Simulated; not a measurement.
Structure: H8BN (Pma2) from a database of computed structures, at its r2SCAN+rVV10 minimum. It is orthorhombic, Pma2 (No. 28); a = 8.290 Å, b = 4.041 Å, c = 3.991 Å in the conventional setting, 6.68 Å³ an atom. B is surrounded by 4 H at 1.22–1.23 Å; H is surrounded by 1 N at 1.03 Å; H is surrounded by 1 B at 1.22 Å; H is surrounded by 1 B at 1.23 Å; N is surrounded by 4 H at 1.03 Å.

```cif
data_structure
_symmetry_space_group_name_H-M 'P 1'
_symmetry_Int_Tables_number 1
_cell_length_a 8.2902
_cell_length_b 4.0409
_cell_length_c 3.9909
_cell_angle_alpha 90.000
_cell_angle_beta 90.000
_cell_angle_gamma 90.000
_cell_volume 133.70
loop_
_atom_site_label
_atom_site_type_symbol
_atom_site_fract_x
_atom_site_fract_y
_atom_site_fract_z
_atom_site_occupancy
B1 B 0.75000 0.47037 0.49950 1
B2 B 0.25000 0.52963 0.49950 1
H1 H 0.42246 0.86659 0.92272 1
H2 H 0.57754 0.13341 0.92272 1
H3 H 0.07754 0.86659 0.92272 1
H4 H 0.92246 0.13341 0.92272 1
H5 H 0.43404 0.15916 0.21986 1
H6 H 0.56596 0.84084 0.21986 1
H7 H 0.06596 0.15916 0.21986 1
H8 H 0.93404 0.84084 0.21986 1
H9 H 0.86994 0.60403 0.61204 1
H10 H 0.13006 0.39597 0.61204 1
H11 H 0.63006 0.60403 0.61204 1
H12 H 0.36994 0.39597 0.61204 1
H13 H 0.75000 0.17728 0.57824 1
H14 H 0.25000 0.82272 0.57824 1
H15 H 0.75000 0.48879 0.19360 1
H16 H 0.25000 0.51121 0.19360 1
N1 N 0.50000 0.00000 0.07141 1
N2 N 0.00000 0.00000 0.07141 1
```

3 runs of the program on this cell differ in the functional (and in the settings that go with it). Levels are in eV from each run's valence top; v1 is the last filled band, c1 the first empty one.

Run A, mean stress +2.7 GPa (compression positive):
```
point     v5     v3     v1    c1    c2    c3
    Γ  -0.47  -0.37  -0.05  6.07  6.79  7.04
    X  -1.32  -0.41  -0.13  6.76  6.76  7.02
    S  -1.79  -1.04  -0.03  6.52  6.52  7.44
    Y  -1.48  -0.45   0.00  5.65  7.30  7.32
```

Run B, mean stress +0.7 GPa (compression positive):
```
point     v5     v3     v1    c1    c2    c3
    Γ  -0.49  -0.39  -0.05  7.47  8.09  8.33
    X  -1.41  -0.43  -0.14  8.17  8.17  8.36
    S  -1.91  -1.11  -0.03  7.88  7.88  8.86
    Y  -1.59  -0.48   0.00  6.96  8.68  8.77
```

Run C, mean stress +0.3 GPa (compression positive):
```
point     v5     v3     v1    c1    c2    c3
    Γ  -0.47  -0.38  -0.05  6.57  7.31  7.53
    X  -1.35  -0.41  -0.13  7.30  7.30  7.57
    S  -1.83  -1.06  -0.03  7.04  7.04  8.03
    Y  -1.51  -0.45   0.00  6.14  7.87  7.93
```

Question: Match the runs to PBE, r2SCAN, HSE06.

Answer: A is PBE, B is HSE06, C is r2SCAN. In order of the gap: PBE 5.65, r2SCAN 6.14, HSE06 6.96 eV.

(Simulation; spin polarisation is off.)

The stress of a hybrid is loosely converged in these runs.

The meshes of the hybrids are coarse, so their gaps aren't converged to the digits shown.

Cost: 5 timed runs behind this (inputs of 20 atoms) needed 3.5 to 31 s of wall time each (median 20 s), on one NVIDIA H100 GPU, with 2 threads of AMD EPYC 7R13 (Zen 3). For example: r2SCAN single point, 3.5 s; PBE band structure, 4.9 s; HSE06 single point, 20 s; r2SCAN+rVV10 relaxation, 31 s. The times give a sense of scale, and aren't a controlled comparison. The hosts were shared with other jobs. The program was a development build.
